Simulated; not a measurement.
**Fitting the PBEsol energy curve of PdCu**

```yaml
crystal:
  lattice:
    - [2.98800, 0.00000, 0.00000]
    - [0.00000, 2.98800, 0.00000]
    - [0.00000, 0.00000, 2.98800]
  atoms:
    - { symbol: Pd, position: [0.50000, 0.50000, 0.50000] }
    - { symbol: Cu, position: [0.00000, 0.00000, 0.00000] }
```

The cell was scaled at fixed shape and fractions and run with an electronic-structure code, all-electron LAPW, scalar-relativistic; PBEsol, k mesh 9 × 9 × 9 on the cell of 2 atoms, fermi-dirac occupations of 0.05 eV, no spin polarisation, no spin-orbit coupling. Energies are those that the program minimises, any entropy of the smearing included. For a metal such a mesh isn't converged to the digits shown.

```tsv
V (Å³/atom)	energy over the lowest row (meV/atom)
12.5383	9.53
12.8051	?
13.0719	0.00
13.3386	4.80
13.6054	14.96
13.8722	29.83
14.1390	48.83
```

Question: Fit the third-order Birch-Murnaghan form, give V0, B0 and B′, and predict the energy left open.

Answer: With y = (V0/V)^(2/3), E = E0 + (9 V0 B0/16) [(y - 1)³ B′ + (y - 1)² (6 - 4y)]. Least squares through the rows shown give V0 = 12.9910 Å³/atom, E0 = -0.29 meV, B0 = 185.2 GPa (1 eV/Å³ = 160.218 GPa) and B′ = 5.28, with a largest miss of 0.01 meV. At V = 12.8051 the form with these constants gives 1.29 meV; the run gave 1.30 meV an atom.

The fitted minimum, 12.9910 Å³/atom, lies below the 13.3386 Å³/atom of the listed cell, so PBEsol would contract this CsCl-type ordered structure slightly. The curve is anharmonic: compression costs more than an equal expansion, as the positive B′ of 5.28 expresses. In a late transition metal alloyed with copper, the d states are nearly full and bonding and antibonding contributions largely cancel, leaving much of the cohesion to the sp electrons and their hybridisation with d. On compression, the kinetic energy of the sp electrons and the overlap repulsion between the filled shells rise quickly, whereas on expansion both repulsion and bonding fade, and the restoring force grows more slowly. The bulk modulus of 185.2 GPa thus probably reflects closely packed, extended d shells more than strong directional Pd–Cu bonds. The close prediction of the omitted energy supports the smoothness of the curve and interpolation within it, not the accuracy of the functional. Uniform scaling leaves open whether the ordered cell resists shear or is favoured over an fcc-based alloy.

Run time: the PBEsol equation of state behind this (2 atoms in its input) took 2.8 min of wall time on one thread of Arm Neoverse N1. The host was shared, so the time is rough. The program was a development build.
